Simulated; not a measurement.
The system is Te.

```
CELL_PARAMETERS angstrom
4.45400 0.00000 0.00000
-2.22700 3.85728 0.00000
0.00000 0.00000 5.92400
ATOMIC_POSITIONS crystal
Te 0.73100 0.73100 0.00000
Te 0.00000 0.26900 0.66667
Te 0.26900 0.00000 0.33333
```

Base run:

```yaml
Program: an electronic-structure code
Functional: PBE
Potentials_or_basis: all-electron LAPW, scalar-relativistic
Cutoff: 215 eV
Density_cutoff: 861 eV
Basis_error_allowed: 0.002 eV/atom
k_mesh: 7 × 7 × 5
Occupations: fermi-dirac, width 0.05 eV
Spin: no spin polarisation
```

Its results: pressure 1.5 GPa; largest force 0.144 eV/Å.

Task: After a change of settings the same cell gave: pressure -0.9 GPa; largest force 0.080 eV/Å. Which change was it?
A. basis error allowed from 0.002 eV/atom to 0.001 eV/atom
B. functional from PBE to PBEsol; k mesh from 7 × 7 × 5 to 5 × 5 × 4
C. functional from PBE to LDA
D. functional from PBE to PBEsol; potentials or basis from all-electron LAPW, scalar-relativistic to all-electron LAPW, non-relativistic

Result: B.

Not every run made on this cell is shown here.

Timing: 10 timed runs behind this (inputs of 3 atoms) took 11 to 39 s of wall time each (median 26 s), on 2 threads of various Arm Neoverse and Intel Xeon processors. The hosts were shared, and the program was a development build.
